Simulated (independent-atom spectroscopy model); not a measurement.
# Li2GeO3: spectra and optical constants from atomic data

What would one expect for Li2GeO3? Wanted: its electron mean free paths, its fluorescence spectrum, its X-ray refractive index and its thin-foil X-ray spectrum.

The numbers are computed with independent-atom spectroscopy model (version 2): independent atoms, textbook formulas over atomic cross sections; no chemical shifts or fine structure; level and line energies, yields and scattering factors come from tables.

### 1 What is given

- formula: Li2GeO3
- density: 3.493 g/cm³ (from a deposited cell)
- molar mass: 134.51 g/mol
- atoms per volume: 93.8 per nm³

```
element  atoms (%)  mass (%)
     Li       33.3      10.3
     Ge       16.7      54.0
      O       50.0      35.7
```

### 2 How far electrons travel

Model: electron mean free paths: inelastic by TPP-2M with the stated gap parameter, elastic and transport from Dirac partial-wave cross sections of free atoms, attenuation length as the inelastic path times 1 - 0.738 albedo.

Given to the script:

```json
{
  "elements": ["Li", "Ge", "O"],
  "counts": [2, 1, 3],
  "density": 3.493,
  "electron_energy": [100.0, 300.0, 700.0, 1000.0, 1260.0, 1400.0, 2740.0, 3000.0],
  "valence_electrons": 24,
  "tpp_gap_parameter": 0.0
}
```

Units: density in g/cm³, electron_energy in eV, tpp_gap_parameter in eV.

The script writes no log. Its result record:

```text
{
  "status": "converged",
  "inelastic [nm]": [0.53988, 0.91759, 1.6463, 2.1531, 2.5745, 2.7961, 4.7937, 5.1631],
  "elastic [nm]": [0.37453, 0.71672, 1.2563, 1.6129, 1.9056, 2.0552, 3.3786, 3.6148],
  "transport [nm]": [0.86234, 2.4999, 6.991, 11.35, 15.802, 18.364, 50.188, 57.619],
  "albedo": [0.38502, 0.2685, 0.1906, 0.15945, 0.1401, 0.13214, 0.087188, 0.082239],
  "attenuation_length [nm]": [0.38648, 0.73576, 1.4147, 1.8998, 2.3083, 2.5234, 4.4853, 4.8498],
  "plasmon_energy [eV]": 22.74
}
```

```
energy (eV)  inelastic (nm)  elastic (nm)  transport (nm)  3 × attenuation length (nm)
      100.0           0.540         0.375           0.862                         1.16
      300.0           0.918         0.717            2.50                         2.21
      700.0            1.65          1.26            6.99                         4.24
       1000            2.15          1.61            11.4                         5.70
       1260            2.57          1.91            15.8                         6.92
       1400            2.80          2.06            18.4                         7.57
       2740            4.79          3.38            50.2                         13.5
       3000            5.16          3.61            57.6                         14.5
```

### 3 X-ray fluorescence of a thick sample

Model: primary fluorescence of a thick sample under monochromatic X-rays (Sherman equation, cascade cross sections of xraylib); no secondary enhancement or detector response; lines over 1 keV and 0.3 percent, close pairs merged; depth is the 1/e depth of the way in and out.

Given to the script:

```json
{
  "elements": ["Li", "Ge", "O"],
  "counts": [2, 1, 3],
  "density": 3.493,
  "photon_energy": 8.048,
  "incidence_angle": 90,
  "take_off_angle": 30
}
```

Units: density in g/cm³, photon_energy in keV, incidence_angle in degrees, take_off_angle in degrees.

The script writes no log. Its result record:

```text
{
  "status": "converged",
  "line_element": ["Ge", "Ge", "Ge", "Ge", "Ge", "Ge"],
  "line_name": ["Ll", "Ln", "La1+2", "Lb6", "Lb1", "Lb3+4"],
  "line_energy [keV]": [1.0367, 1.0678, 1.188, 1.2117, 1.2191, 1.291],
  "line_intensity [% of strongest]": [3.4753, 1.5606, 100.0, 0.45846, 23.995, 5.344],
  "line_depth [um]": [0.57971, 0.62461, 0.81721, 0.85888, 0.42381, 0.33421]
}
```

Spectrum (XRF), without widths or background.

```
   Ge Lℓ 1.037      3.48 #
   Ge Lη 1.068      1.56 
Ge Lα1+2 1.188       100 ################################
  Ge Lβ6 1.212     0.458 
  Ge Lβ1 1.219      24.0 ########
Ge Lβ3+4 1.291      5.34 ##
```
(% of the strongest)

### 4 X-ray refractive index

Model: refractive index n = 1 - delta + i beta from Henke atomic scattering factors, independent atoms (rough under about 100 eV); 1/e length of the intensity, critical angle sqrt(2 delta) where beta is under 0.3 delta.

Given to the script:

```json
{
  "elements": ["Li", "Ge", "O"],
  "counts": [2, 1, 3],
  "density": 3.493,
  "photon_energy": [929.7, 2984.3, 3180.0, 4510.8, 6930.3, 8047.8, 13500.0, 17479.3, 18200.0, 19400.0]
}
```

Units: density in g/cm³, photon_energy in eV.

The script writes no log. Its result record:

```text
{
  "status": "converged",
  "delta": [0.00065612, 7.6089e-05, 6.6974e-05, 3.3015e-05, 1.3793e-05, 1.0168e-05, 3.6384e-06, 2.1962e-06, 2.0272e-06, 1.7855e-06],
  "beta": [0.00012002, 7.063e-06, 5.5869e-06, 1.518e-06, 3.004e-07, 1.7008e-07, 1.7186e-07, 6.6356e-08, 5.7049e-08, 4.4881e-08],
  "attenuation_length [um]": [0.88425, 4.6809, 5.5534, 14.408, 47.392, 72.081, 42.526, 85.065, 95.025, 113.32],
  "critical_angle [deg]": [2.0755, 0.7068, 0.66312, 0.46558, 0.30093, 0.25837, 0.15456, 0.12008, 0.11537, 0.10827],
  "electron_density [1/A^3]": 0.96988
}
```

The same by photon energy:

```
energy (eV)   λ (nm)         δ         β    β/δ  1/e length (μm)
     929.70    1.334  6.56e-04  1.20e-04   0.18            0.884
     2984.3   0.4155  7.61e-05  7.06e-06  0.093             4.68
     3180.0   0.3899  6.70e-05  5.59e-06  0.083             5.55
     4510.8   0.2749  3.30e-05  1.52e-06  0.046             14.4
     6930.3   0.1789  1.38e-05  3.00e-07  0.022             47.4
     8047.8   0.1541  1.02e-05  1.70e-07  0.017             72.1
      13500  0.09184  3.64e-06  1.72e-07  0.047             42.5
      17479  0.07093  2.20e-06  6.64e-08  0.030             85.1
      18200  0.06812  2.03e-06  5.70e-08  0.028             95.0
      19400  0.06391  1.79e-06  4.49e-08  0.025              113
```

### 5 X-ray lines from a thin foil

Model: thin-foil X-ray emission: photons = atoms x relativistic binary-encounter-Bethe cross section (averaged denominator) with Coster-Kronig feeding x tabulated yield and branching; no absorption or detector response; main K, L (from Ca) and M (from Gd) lines over 0.5 percent, close pairs merged.

Given to the script:

```json
{
  "elements": ["Li", "Ge", "O"],
  "counts": [2, 1, 3],
  "density": 3.493,
  "beam_energy": 80.0,
  "range_end": 20
}
```

Units: density in g/cm³, beam_energy in keV, range_end in keV.

The script writes no log. Its result record:

```text
{
  "status": "converged",
  "line_element": ["O", "Ge", "Ge", "Ge", "Ge", "Ge", "Ge", "Ge"],
  "line_name": ["Ka1+2", "Ll", "Ln", "La1+2", "Lb1", "Lb3+4", "Ka1+2", "Kb1+3"],
  "line_energy [keV]": [0.5249, 1.0367, 1.0678, 1.188, 1.2191, 1.291, 9.8758, 10.98],
  "line_intensity [% of strongest]": [100.0, 3.0987, 1.1788, 63.25, 26.714, 3.4539, 41.929, 6.0053]
}
```

Spectrum (EDX); heights are relative areas.

```
O Kα1+2 0.5249       100 ################################
   Ge Lℓ 1.037      3.10 #
   Ge Lη 1.068      1.18 
Ge Lα1+2 1.188      63.3 ####################
  Ge Lβ1 1.219      26.7 #########
Ge Lβ3+4 1.291      3.45 #
Ge Kα1+2 9.876      41.9 #############
Ge Kβ1+3 10.98      6.01 ##
```
(% of the strongest)

### 6 Summary of results

| quantity | value |
| --- | --- |
| inelastic path at 1000 eV | 2.15 nm |
| attenuation length there | 1.90 nm |
| free-electron plasmon energy | 22.7 eV |
| strongest fluorescence line | Ge Lα1+2, 1.188 keV |
| depth of that line | 0.817 μm |
| δ, β at 19400 eV | 1.79e-06, 4.49e-08 |
| 1/e length at 19400 eV | 113 μm |
| critical angle there | 0.108° |
| strongest thin-foil line | O Kα1+2, 0.5249 keV |

What this shows: Three attenuation lengths at 1000 eV make 5.7 nm, the depth that gives 95 % of the signal at normal exit. Above that the inelastic path grows about as energy to the power 0.80. With the gap parameter at zero the paths are too short if the compound is an insulator. The strongest feature of the fluorescence is Ge Lα1+2 at 1.188 keV. With 17 % of the atoms, Ge carries 100 % of the listed signal. Li and O show nothing within the model's range and threshold. β rises between 8048 and 13500 eV, so an absorption edge lies between them. The strongest feature of the thin-foil spectrum is O Kα1+2 at 0.5249 keV. With 17 % of the atoms, Ge carries 59 % of the listed signal. Li shows nothing within the model's range and threshold. These are estimates from free-atom data; close to edges a real sample differs.
